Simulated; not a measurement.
# Eigenvalues along a path: Hf₂Au

```
Hf Au
1.0
    -1.53026    1.53026    5.49686
     1.53026   -1.53026    5.49686
     1.53026    1.53026   -5.49686
Hf Au
2 1
Direct
  0.34000 0.34000 0.00000
  0.66000 0.66000 0.00000
  0.00000 0.00000 0.00000
```

The base volume is that of a database entry, so it needn't be at zero pressure; the structure needn't be the stable phase, at rest or compressed.

Level of theory: DFT with PBE, scalar-relativistic, in the program; a Γ-centred 16×16×16 k mesh, Fermi–Dirac smearing of 0.05 eV, no spin polarisation. LAPW: all electrons, basis error target 1 meV/atom.

This run: volume at 0.85 of the series' base cell.

Spin–orbit coupling is left out, which matters for the heavy atoms. The structure type is held throughout; the real material can change phase at far lower pressure.

Path points, in fractions of the reciprocal vectors: Γ (0.000, 0.000, 0.000), X (0.000, 0.000, 0.500), P (0.250, 0.250, 0.250), N (0.000, 0.500, 0.000), M (0.500, 0.500, -0.500), S (0.269, 0.731, -0.269), S0 (-0.269, 0.269, 0.269). The distance column jumps between branches of the path. Levels in eV from the Fermi level; bands 41 to 73, counted from the lowest band of the run. The gap is zero, the pressure 36.7 GPa.

```
# k(1/Å) point b41 b42 b43 b44 b45 b46 b47 b48 b49 b50 b51 b52 b53 b54 b55 b56 b57 b58 b59 b60 b61 b62 b63 b64 b65 b66 b67 b68 b69 b70 b71 b72 b73
0.000 Γ -11.62 -11.60 -11.60 -11.60 -11.59 -11.58 -11.57 -11.57 -11.57 -11.54 -11.54 -11.52 -11.52 -11.52 -9.69 -7.34 -6.96 -5.42 -5.42 -4.84 -4.43 -2.43 -0.96 0.88 2.54 2.54 2.92 3.34 3.46 3.46 4.67 6.06 12.83
0.242 - -11.62 -11.60 -11.60 -11.60 -11.58 -11.58 -11.57 -11.57 -11.56 -11.54 -11.54 -11.53 -11.53 -11.52 -9.36 -7.20 -6.80 -5.61 -5.55 -5.00 -3.96 -2.15 -1.23 0.95 1.54 2.39 2.42 3.49 3.59 3.94 5.67 6.16 12.34
0.484 - -11.61 -11.61 -11.60 -11.59 -11.58 -11.58 -11.57 -11.57 -11.55 -11.55 -11.54 -11.54 -11.54 -11.53 -8.44 -6.80 -6.40 -5.92 -5.83 -5.44 -2.95 -1.71 -1.51 0.97 1.06 2.02 2.22 2.61 3.63 3.96 6.98 7.58 9.92
0.726 - -11.60 -11.60 -11.59 -11.59 -11.58 -11.58 -11.57 -11.56 -11.55 -11.55 -11.55 -11.54 -11.53 -11.53 -7.32 -6.27 -6.15 -6.15 -6.03 -5.84 -2.05 -1.81 -0.95 0.86 1.21 1.26 2.38 2.57 3.54 4.13 7.63 7.79 9.46
0.968 - -11.61 -11.60 -11.59 -11.59 -11.58 -11.57 -11.57 -11.56 -11.56 -11.55 -11.54 -11.54 -11.53 -11.53 -7.10 -6.53 -6.44 -6.14 -5.29 -4.94 -2.22 -1.45 -0.74 0.15 0.53 2.50 2.72 3.75 4.03 5.14 6.26 8.14 10.61
1.210 - -11.60 -11.59 -11.59 -11.58 -11.58 -11.57 -11.57 -11.56 -11.56 -11.55 -11.54 -11.54 -11.53 -11.53 -7.37 -6.64 -6.61 -6.30 -4.35 -3.65 -2.96 -1.63 -0.83 -0.72 0.98 2.75 4.26 5.03 5.50 5.92 6.51 8.78 9.75
1.452 X -11.60 -11.59 -11.59 -11.59 -11.58 -11.58 -11.56 -11.55 -11.55 -11.55 -11.55 -11.54 -11.53 -11.53 -7.48 -6.72 -6.61 -6.38 -3.80 -3.31 -2.82 -2.18 -1.42 -0.72 1.59 2.62 5.12 5.51 5.89 7.41 7.46 7.67 9.99
1.499 - -11.60 -11.59 -11.59 -11.59 -11.58 -11.58 -11.56 -11.55 -11.55 -11.55 -11.55 -11.54 -11.53 -11.53 -7.48 -6.71 -6.61 -6.38 -3.80 -3.31 -2.81 -2.18 -1.50 -0.63 1.55 2.64 4.96 5.55 6.05 7.41 7.46 7.62 10.00
1.547 - -11.59 -11.59 -11.59 -11.59 -11.58 -11.58 -11.56 -11.55 -11.55 -11.55 -11.55 -11.54 -11.53 -11.53 -7.47 -6.71 -6.62 -6.40 -3.80 -3.29 -2.77 -2.19 -1.66 -0.44 1.45 2.69 4.65 5.67 6.37 7.41 7.46 7.50 10.04
1.595 - -11.59 -11.59 -11.59 -11.59 -11.58 -11.58 -11.56 -11.55 -11.55 -11.55 -11.55 -11.54 -11.53 -11.53 -7.46 -6.70 -6.63 -6.41 -3.80 -3.27 -2.70 -2.19 -1.85 -0.20 1.28 2.78 4.33 5.84 6.69 7.32 7.41 7.46 10.11
1.642 - -11.59 -11.59 -11.59 -11.58 -11.58 -11.58 -11.56 -11.55 -11.55 -11.55 -11.55 -11.54 -11.53 -11.53 -7.45 -6.69 -6.64 -6.43 -3.80 -3.25 -2.61 -2.20 -2.03 0.06 1.08 2.90 4.04 6.06 6.96 7.09 7.41 7.46 10.20
1.690 - -11.59 -11.59 -11.59 -11.58 -11.58 -11.58 -11.56 -11.55 -11.55 -11.55 -11.55 -11.54 -11.53 -11.53 -7.44 -6.68 -6.65 -6.45 -3.80 -3.23 -2.50 -2.21 -2.20 0.32 0.84 3.02 3.80 6.30 6.83 7.14 7.41 7.46 10.30
1.737 P -11.59 -11.59 -11.59 -11.58 -11.58 -11.58 -11.55 -11.55 -11.55 -11.55 -11.55 -11.54 -11.53 -11.53 -7.44 -6.66 -6.66 -6.45 -3.80 -3.23 -2.36 -2.36 -2.21 0.59 0.59 3.08 3.70 6.57 6.57 7.21 7.41 7.46 10.34
1.909 - -11.60 -11.60 -11.59 -11.59 -11.58 -11.57 -11.56 -11.56 -11.55 -11.55 -11.54 -11.54 -11.53 -11.53 -7.37 -6.68 -6.60 -6.38 -4.21 -3.15 -2.72 -2.23 -1.82 0.18 0.63 3.41 3.63 5.60 6.04 7.31 7.33 7.73 9.75
2.080 - -11.60 -11.60 -11.59 -11.59 -11.58 -11.57 -11.56 -11.56 -11.55 -11.55 -11.54 -11.54 -11.53 -11.53 -7.17 -6.70 -6.42 -6.21 -5.15 -2.97 -2.84 -1.86 -1.62 -0.69 0.67 2.99 3.81 4.54 5.15 7.26 7.61 7.76 9.01
2.251 - -11.60 -11.60 -11.60 -11.60 -11.59 -11.59 -11.55 -11.55 -11.55 -11.54 -11.54 -11.54 -11.54 -11.53 -6.85 -6.76 -6.18 -6.16 -5.95 -2.95 -2.85 -1.59 -1.56 -1.13 0.64 1.96 2.86 4.20 4.91 7.38 7.41 8.09 8.42
2.422 - -11.62 -11.61 -11.60 -11.60 -11.59 -11.59 -11.56 -11.55 -11.55 -11.54 -11.54 -11.53 -11.53 -11.53 -6.97 -6.83 -6.46 -5.88 -5.80 -3.51 -2.84 -1.52 -1.52 -0.56 0.61 1.07 2.11 3.30 5.08 7.03 7.05 7.60 9.33
2.593 - -11.63 -11.62 -11.61 -11.60 -11.60 -11.59 -11.56 -11.55 -11.54 -11.54 -11.54 -11.53 -11.52 -11.52 -7.43 -6.98 -6.06 -5.67 -5.63 -4.19 -2.83 -1.51 -1.32 0.04 0.56 0.76 1.59 2.58 5.06 6.33 6.76 7.57 9.88
2.764 N -11.63 -11.62 -11.61 -11.60 -11.60 -11.59 -11.56 -11.55 -11.54 -11.54 -11.54 -11.53 -11.52 -11.51 -7.60 -7.04 -5.87 -5.62 -5.51 -4.51 -2.83 -1.52 -1.26 0.30 0.45 1.05 1.21 2.28 5.04 6.05 6.65 7.56 10.03
2.942 - -11.63 -11.62 -11.60 -11.60 -11.60 -11.58 -11.56 -11.55 -11.55 -11.54 -11.53 -11.53 -11.52 -11.51 -7.61 -6.99 -5.80 -5.78 -5.50 -5.01 -2.71 -1.91 -0.66 0.16 0.56 1.18 1.32 2.17 5.21 6.08 6.39 7.13 9.87
3.119 - -11.63 -11.62 -11.60 -11.60 -11.58 -11.57 -11.57 -11.56 -11.55 -11.54 -11.54 -11.54 -11.53 -11.52 -7.78 -6.83 -6.29 -5.68 -5.63 -5.47 -2.82 -1.99 -0.69 0.43 0.80 1.40 1.64 2.00 5.49 5.71 6.16 6.83 9.41
3.297 - -11.62 -11.62 -11.60 -11.59 -11.58 -11.57 -11.57 -11.56 -11.55 -11.55 -11.55 -11.54 -11.52 -11.52 -8.31 -6.95 -6.34 -6.16 -5.43 -5.38 -3.22 -1.78 -1.24 0.68 1.25 1.48 1.96 2.12 5.08 5.62 6.20 6.59 9.30
3.474 - -11.62 -11.61 -11.60 -11.58 -11.58 -11.58 -11.58 -11.56 -11.56 -11.55 -11.54 -11.54 -11.52 -11.52 -9.00 -7.15 -6.60 -5.95 -5.42 -5.12 -3.74 -1.87 -1.42 1.00 1.27 1.95 2.11 2.68 4.50 5.44 5.51 6.13 10.69
3.652 - -11.62 -11.60 -11.60 -11.59 -11.59 -11.58 -11.58 -11.57 -11.57 -11.54 -11.54 -11.53 -11.52 -11.52 -9.51 -7.28 -6.88 -5.60 -5.42 -4.92 -4.21 -2.28 -1.10 0.92 1.83 2.39 2.63 3.19 3.74 4.31 4.98 6.07 12.69
3.829 Γ -11.62 -11.60 -11.60 -11.60 -11.59 -11.58 -11.57 -11.57 -11.57 -11.54 -11.54 -11.52 -11.52 -11.52 -9.69 -7.34 -6.96 -5.42 -5.42 -4.84 -4.43 -2.43 -0.96 0.88 2.54 2.54 2.92 3.34 3.46 3.46 4.67 6.06 12.83
3.925 - -11.62 -11.60 -11.60 -11.60 -11.59 -11.58 -11.57 -11.57 -11.57 -11.54 -11.54 -11.52 -11.52 -11.52 -9.64 -7.35 -6.98 -5.42 -5.42 -4.84 -4.56 -2.40 -0.94 0.83 2.35 2.35 3.00 3.44 3.72 3.72 4.65 6.09 12.90
4.020 - -11.63 -11.60 -11.60 -11.60 -11.59 -11.58 -11.57 -11.57 -11.56 -11.54 -11.54 -11.52 -11.52 -11.52 -9.51 -7.36 -7.01 -5.42 -5.42 -4.89 -4.84 -2.29 -0.88 0.68 2.02 2.02 3.17 3.77 4.26 4.26 4.58 6.17 12.15
4.115 - -11.63 -11.60 -11.60 -11.59 -11.59 -11.58 -11.57 -11.57 -11.56 -11.54 -11.54 -11.52 -11.52 -11.52 -9.29 -7.38 -7.05 -5.42 -5.42 -5.37 -4.84 -2.14 -0.81 0.48 1.73 1.73 3.36 4.27 4.50 4.88 4.88 6.27 11.11
4.210 - -11.64 -11.60 -11.60 -11.59 -11.59 -11.57 -11.57 -11.57 -11.55 -11.55 -11.55 -11.52 -11.52 -11.52 -9.04 -7.40 -7.07 -5.88 -5.41 -5.41 -4.84 -1.96 -0.74 0.25 1.52 1.52 3.55 4.43 4.79 5.53 5.53 6.37 10.16
4.306 - -11.64 -11.60 -11.60 -11.59 -11.59 -11.57 -11.57 -11.57 -11.55 -11.55 -11.55 -11.52 -11.52 -11.52 -8.81 -7.41 -7.02 -6.34 -5.41 -5.41 -4.83 -1.80 -0.69 0.06 1.38 1.38 3.70 4.38 5.19 6.12 6.12 6.43 9.40
4.401 M -11.64 -11.60 -11.60 -11.59 -11.59 -11.57 -11.57 -11.57 -11.55 -11.55 -11.55 -11.52 -11.52 -11.52 -8.71 -7.42 -6.94 -6.58 -5.41 -5.41 -4.83 -1.73 -0.67 -0.02 1.34 1.34 3.75 4.36 5.34 6.38 6.38 6.46 9.07
4.559 - -11.64 -11.60 -11.59 -11.59 -11.59 -11.57 -11.57 -11.57 -11.55 -11.55 -11.55 -11.52 -11.52 -11.52 -8.62 -7.35 -6.87 -6.60 -5.42 -5.29 -4.91 -1.68 -0.65 0.12 1.31 1.47 3.41 4.23 4.85 5.84 6.35 7.36 8.38
4.717 - -11.63 -11.60 -11.59 -11.59 -11.59 -11.58 -11.57 -11.57 -11.55 -11.55 -11.54 -11.53 -11.52 -11.52 -8.36 -7.14 -6.69 -6.67 -5.44 -5.11 -4.87 -1.56 -0.58 0.45 1.22 1.81 2.57 3.89 4.65 4.83 6.23 7.11 8.89
4.874 - -11.62 -11.61 -11.60 -11.59 -11.59 -11.57 -11.57 -11.57 -11.56 -11.54 -11.54 -11.54 -11.52 -11.51 -8.07 -6.84 -6.71 -6.39 -5.48 -5.36 -4.16 -1.44 -0.44 0.63 0.96 1.90 2.17 3.46 4.05 4.73 6.06 6.09 10.51
5.032 - -11.62 -11.61 -11.60 -11.60 -11.58 -11.58 -11.58 -11.56 -11.55 -11.55 -11.54 -11.53 -11.52 -11.51 -7.85 -7.00 -6.14 -5.98 -5.60 -5.51 -3.29 -1.37 -0.38 0.24 0.46 1.78 2.13 3.01 3.95 5.11 5.84 5.87 11.56
5.190 - -11.62 -11.62 -11.61 -11.60 -11.59 -11.58 -11.57 -11.55 -11.55 -11.55 -11.53 -11.53 -11.52 -11.51 -7.71 -7.10 -5.83 -5.77 -5.53 -5.20 -2.46 -1.48 -0.91 -0.21 0.35 1.61 1.74 2.59 4.48 5.73 5.83 6.38 11.17
5.348 S -11.63 -11.62 -11.61 -11.60 -11.60 -11.59 -11.56 -11.55 -11.54 -11.54 -11.54 -11.53 -11.52 -11.51 -7.61 -7.11 -5.86 -5.66 -5.53 -4.54 -2.35 -2.00 -0.92 -0.30 0.57 1.27 1.42 2.23 5.16 5.67 6.62 7.19 10.67
5.941 S0 -11.63 -11.62 -11.61 -11.60 -11.60 -11.59 -11.56 -11.55 -11.54 -11.54 -11.54 -11.53 -11.52 -11.51 -7.61 -7.11 -5.86 -5.66 -5.53 -4.54 -2.35 -2.00 -0.92 -0.30 0.57 1.27 1.42 2.23 5.16 5.67 6.62 7.19 10.67
6.125 - -11.63 -11.62 -11.60 -11.60 -11.59 -11.59 -11.56 -11.56 -11.55 -11.54 -11.53 -11.53 -11.52 -11.52 -7.56 -6.99 -5.83 -5.73 -5.50 -4.73 -2.85 -2.03 -0.40 -0.30 0.98 0.99 1.28 1.93 5.72 5.87 7.04 7.33 9.54
6.310 - -11.63 -11.62 -11.60 -11.59 -11.59 -11.58 -11.56 -11.56 -11.56 -11.54 -11.54 -11.53 -11.53 -11.52 -7.67 -6.74 -6.30 -5.68 -5.46 -5.46 -2.61 -2.30 -0.69 0.36 0.81 1.44 1.44 1.81 5.83 6.25 6.54 6.79 9.11
6.494 - -11.63 -11.62 -11.60 -11.59 -11.58 -11.57 -11.57 -11.56 -11.56 -11.55 -11.54 -11.54 -11.52 -11.52 -8.19 -6.88 -6.40 -6.02 -5.43 -5.43 -2.82 -2.17 -1.22 0.68 1.10 1.57 1.86 1.90 5.85 5.96 5.98 6.14 9.87
6.679 - -11.62 -11.62 -11.60 -11.58 -11.58 -11.58 -11.58 -11.56 -11.56 -11.55 -11.54 -11.54 -11.52 -11.52 -8.94 -7.12 -6.53 -6.00 -5.42 -5.15 -3.52 -1.81 -1.61 1.02 1.18 1.93 2.15 2.45 4.91 5.18 5.64 6.04 11.23
6.863 - -11.62 -11.60 -11.60 -11.59 -11.58 -11.58 -11.58 -11.57 -11.57 -11.54 -11.54 -11.53 -11.52 -11.52 -9.50 -7.27 -6.86 -5.62 -5.42 -4.93 -4.15 -2.26 -1.13 0.94 1.75 2.42 2.62 3.09 3.81 4.31 5.03 6.06 12.91
7.047 Γ -11.62 -11.60 -11.60 -11.60 -11.59 -11.58 -11.57 -11.57 -11.57 -11.54 -11.54 -11.52 -11.52 -11.52 -9.69 -7.34 -6.96 -5.42 -5.42 -4.84 -4.43 -2.43 -0.96 0.88 2.54 2.54 2.92 3.34 3.46 3.46 4.67 6.06 12.83
```

Run time: the run behind this (3 atoms in its input) took 9.8 min of wall time on one thread of Intel Xeon Platinum 8488C (Sapphire Rapids), with a peak memory of 2.7 GiB. The command was `dft run input.yaml --threads 1 --pin off --max-ram 3072MiB --backend cpu --events-out ev --progress --plain --runs-dir out`. The host was shared, so the time is rough. The program was a development build.
